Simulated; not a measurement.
input.yaml

```yaml
crystal:
  lattice:
    - [4.691547418, 0.0, 0.0]
    - [0.0, 4.691547418, 0.0]
    - [0.0, 0.0, 24.9522749806]
  atoms:
    - { symbol: In, position: [0.5, 0.5, 0.3005737956] }
    - { symbol: Sb, position: [0.5, 0.0, 0.3670491971] }
    - { symbol: In, position: [0.0, 0.0, 0.4335245985] }
    - { symbol: Sb, position: [0.0, 0.5, 0.5] }
    - { symbol: In, position: [0.5, 0.5, 0.5664754015] }
    - { symbol: Sb, position: [0.5, 0.0, 0.6329508029] }
    - { symbol: In, position: [0.0, 0.0, 0.6994262044] }
basis:
  ecutwfc: 420
kpoints:
  mp_grid: { grid: [4, 4, 1] }
hamiltonian:
  xc: pbe
scf:
  occupations: { method: gaussian, width: 0.1 }
output:
  forces: true
  stress: true
  eigenvalues: true
efield:
  axis: 3
  dipole_correction: true
  ramp_width: 0.04
```

Launched with
```bash
dft run input.yaml --threads 1 --pin off --max-ram 2560MiB --backend cpu --events-out ev --progress --plain --runs-dir out
```

These are results of DFT PBE, scalar-relativistic, plane waves, PAW, not measurements.

From the run's log, abridged (final results; tables in files aren't shown):

```
SCF 1 converged in 10 iterations: F = -41843.328350 eV  dr2 = 7.21e-8
SCF converged after 10 iterations
Free energy (F): -41843.328350 eV
Harris-Foulkes:  -41843.328350 eV  (|F-HF|=4.30e-8)
Internal energy: -41843.284900 eV  (E = F + TS)
E sigma→0 (E₀):  -41843.306625 eV
Entropy (-TS):   -0.043449 eV (-6.207 meV/atom)
Fermi energy:    0.833339 eV
Dipole field:    D = -0.000004 V/Å  (p = -0.000011 e·Å, saw-weighted, corrected)
Work function:   Φ+ = 4.2144 eV   Φ− = 4.2143 eV
Levels:          The Fermi level and band energies are counted from a zero that moves with the ramp; work functions are not
--- Per-component energies (eV) ---
  E_band       = -1460.624634
  E_kinetic    = 1586.225656
  E_local      = -58549.773684  (includes V_loc(G=0)·N_el)
  E_nonlocal   = 2553.490161
  E_hartree    = 28159.962747
  E_xc         = -1274.970354
  E_vxc        = -682.753044  (∫ρ·V_xc dr)
  E_paw        = -30339.516109  (= ΣΔE_a)
  E_vpaw       = -2687.724307  (= ΣTr[D̂ρ^β])
  E_aug_tail   = 0.000098  (compensation charges beyond the density's cutoff)
  E_efield     = 0.000000  (sawtooth field / dipole correction)
  E_vefield    = 0.000000  (∫n·V_field dr)
  E_ewald      = 16021.296585
  E_smearing   = -0.043449  (= −TS)
--- Forces (eV/Å), atoms counted from 1 ---
  atom   1  In     0.00000000     0.00000000    -0.48914519
  atom   2  Sb     0.00000000     0.00000000     0.39688536
  atom   3  In     0.00000000     0.00000000     0.10841676
  atom   4  Sb     0.00000000     0.00000000     0.00000050
  atom   5  In     0.00000000     0.00000000    -0.10841802
  atom   6  Sb     0.00000000     0.00000000    -0.39688572
  atom   7  In     0.00000000     0.00000000     0.48914784
--- Stress (GPa, compression-positive) ---
        0.613876       0.000000       0.000000
        0.000000       0.613876       0.000000
        0.000000       0.000000       0.546816
  P = ⅓ Tr σ = 0.5915 GPa (5.915 kbar)
--- Band table (eV; the first three rows and the last of 9) ---
  k-point 0: bands = ["-27.7225", "-27.7225", "-27.7187", "-27.7062", "-27.6916", "-27.5940", "-27.5940", "-27.5866", "-27.5866", "-27.5661", "-27.5661", "-27.5362", "-27.5362", "-27.5266", "-27.5266", "-13.7153", "-13.6902", "-13.6672", "-13.6672", "-13.6618", "-13.6557", "-13.6500", "-13.6500", "-13.6239", "-13.6165", "-13.5912", "-13.5891", "-13.5890", "-13.5882", "-13.5804", "-13.5803", "-13.5238", "-13.5238", "-13.4944", "-13.4944", "-9.3124", "-8.8029", "-8.1536", "-4.6070", "-3.7394", "-2.3240", "-1.0303", "-1.0303", "-0.7498", "-0.4581", "-0.4581", "0.3233", "0.3233", "1.3026", "2.1989", "2.2033", "2.5475", "2.6920", "2.7786", "3.1954", "3.5771", "3.5771", "4.6296", "4.6296"]
  k-point 1: bands = ["-27.7228", "-27.7225", "-27.7184", "-27.7056", "-27.6918", "-27.5943", "-27.5940", "-27.5865", "-27.5861", "-27.5664", "-27.5661", "-27.5359", "-27.5356", "-27.5267", "-27.5267", "-13.7108", "-13.6936", "-13.6747", "-13.6643", "-13.6531", "-13.6522", "-13.6514", "-13.6482", "-13.6193", "-13.6147", "-13.5938", "-13.5924", "-13.5914", "-13.5874", "-13.5825", "-13.5820", "-13.5398", "-13.5231", "-13.4941", "-13.4835", "-9.0029", "-8.5663", "-8.0666", "-4.5647", "-3.9832", "-3.1519", "-2.3950", "-1.5861", "-0.7491", "-0.5949", "-0.2829", "0.2823", "0.4654", "0.8491", "1.6586", "2.4508", "2.7383", "3.0832", "3.6737", "3.8947", "4.2068", "4.6314", "4.7155", "4.8922"]
  k-point 2: bands = ["-27.7230", "-27.7225", "-27.7182", "-27.7051", "-27.6919", "-27.5945", "-27.5940", "-27.5864", "-27.5857", "-27.5667", "-27.5661", "-27.5355", "-27.5349", "-27.5269", "-27.5269", "-13.7071", "-13.7062", "-13.6710", "-13.6587", "-13.6572", "-13.6512", "-13.6470", "-13.6419", "-13.6151", "-13.6126", "-13.5964", "-13.5954", "-13.5934", "-13.5870", "-13.5847", "-13.5836", "-13.5525", "-13.5225", "-13.4937", "-13.4748", "-8.3472", "-8.3054", "-8.2670", "-4.5457", "-4.2472", "-4.1953", "-3.1664", "-1.2612", "-1.0175", "-0.1312", "-0.1279", "-0.0556", "0.1713", "0.5886", "1.2442", "2.0551", "2.7266", "3.1103", "3.7242", "4.3443", "4.5929", "4.8654", "4.8767", "5.0436"]
  k-point 8: bands = ["-27.7230", "-27.7230", "-27.7177", "-27.7041", "-27.6922", "-27.5945", "-27.5945", "-27.5855", "-27.5855", "-27.5667", "-27.5667", "-27.5342", "-27.5342", "-27.5272", "-27.5272", "-13.7313", "-13.7074", "-13.6980", "-13.6457", "-13.6368", "-13.6367", "-13.6296", "-13.6296", "-13.6144", "-13.6144", "-13.5991", "-13.5991", "-13.5920", "-13.5915", "-13.5888", "-13.5888", "-13.5454", "-13.5443", "-13.4745", "-13.4745", "-7.7848", "-7.7290", "-7.7158", "-4.7752", "-4.7752", "-4.1295", "-4.1295", "-1.5380", "-1.5380", "-1.4838", "-1.4826", "-1.2695", "0.5367", "0.5367", "1.1829", "1.4346", "2.8652", "2.8652", "2.8936", "3.6504", "4.3098", "5.2041", "5.2041", "5.5722"]
```

Self-consistency was reached.

The run took 12 s on 1 thread of Intel(R) Xeon(R) 6975P-C (Granite Rapids), on a shared host, peak memory 0.72 GiB.